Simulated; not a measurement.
# SiO2 (Cristobalite): relaxation of cell and atoms with PBE

The system is SiO2 (Cristobalite).

```xyz
12
Lattice="4.9820 0.0000 0.0000 0.0000 4.9820 0.0000 0.0000 0.0000 6.9630" Properties=species:S:1:pos:R:3 pbc="T T T"
Si    3.9805    1.0015    5.2222
Si    3.4925    3.4925    3.4815
Si    1.0015    3.9805    1.7408
Si    1.4895    1.4895    0.0000
O     0.5155    1.1951    5.7227
O     1.2959    3.0065    0.5004
O     4.4665    3.7869    2.2412
O     3.6861    1.9755    3.9819
O     3.0065    1.2959    6.4626
O     3.7869    4.4665    4.7218
O     1.9755    3.6861    2.9811
O     1.1951    0.5155    1.2403
```

| Quantity | Value |
| --- | --- |
| Program | unnamed code |
| Task | relaxation of cell and atoms |
| Functional | PBE |
| Potentials or basis | built-in PAW |
| Cutoff | 420 eV (not typed: the program's choice for these potentials) |
| k mesh | 5 × 5 × 3 |
| Occupations | fermi-dirac, width 0.05 eV |
| Spin | no spin polarisation |

```yaml
Relaxed_volume: 15.28 Å³/atom
Relaxed_cell: a = 5.082 Å, b = 5.082 Å, c = 7.097 Å, α = 90.00°, β = 90.00°, γ = 90.00°
Space_group_after_relaxing_to_0.05_Å: P4_12_12 (No. 92)
Energy_gained_by_relaxing: 11.0 meV/atom
Ionic_steps: 10
Pressure_after_relaxing: 0.0 GPa
Band_gap_on_the_k_mesh: 5.51 eV, direct
```

The path:
| step | energy change (eV) | largest force (eV/Å) | volume (Å³) |
| --- | --- | --- | --- |
| 1 | 0.0000 | 0.4092 | 172.82 |
| 2 | -0.0775 | 0.2133 | 176.25 |
| 3 | -0.0984 | 0.0157 | 179.94 |
| 4 | -0.0981 | 0.0111 | 180.06 |
| 5 | -0.1284 | 0.0112 | 180.06 |
| 6 | -0.1263 | 0.0120 | 181.24 |
| 7 | -0.1222 | 0.0013 | 182.77 |
| 8 | -0.1317 | 0.0014 | 182.77 |
| 9 | -0.1301 | 0.0009 | 183.32 |
| 10 | -0.1317 | 0.0009 | 183.32 |

Final structure:
```
CELL_PARAMETERS angstrom
5.08240 0.00000 0.00000
0.00000 5.08240 0.00000
0.00000 0.00000 7.09714
ATOMIC_POSITIONS crystal
Si 0.79405 0.20595 0.75000
Si 0.70595 0.70595 0.50000
Si 0.20595 0.79405 0.25000
Si 0.29405 0.29405 0.00000
O 0.09384 0.24111 0.82559
O 0.25889 0.59384 0.07559
O 0.90616 0.75889 0.32559
O 0.74111 0.40616 0.57559
O 0.59384 0.25889 0.92441
O 0.75889 0.90616 0.67441
O 0.40616 0.74111 0.42441
O 0.24111 0.09384 0.17441
```

Levels at points of the mesh, in eV from the valence-band top:
```tsv
k point	band 29	band 30	band 31	band 32	band 33	band 34	band 35	band 36
(0.00, 0.00, 0.00)	-0.67	-0.25	-0.25	0.00	5.51	8.68	8.68	8.88
```

It took 26 s on 4 threads of Arm Neoverse V2, with other jobs on the host, peak memory 0.49 GiB.

Caveat: odd divisions of the mesh miss points on the zone boundary, where band edges often lie, so the gap on the mesh can be too wide; the plane-wave basis is chosen anew once the cell has moved, so the energies of steps on either side of that aren't comparable; the pressure holds a Pulay correction of +0.5 GPa for the finite cutoff. A hybrid or GW would open this gap; PBE tends to underestimate it.
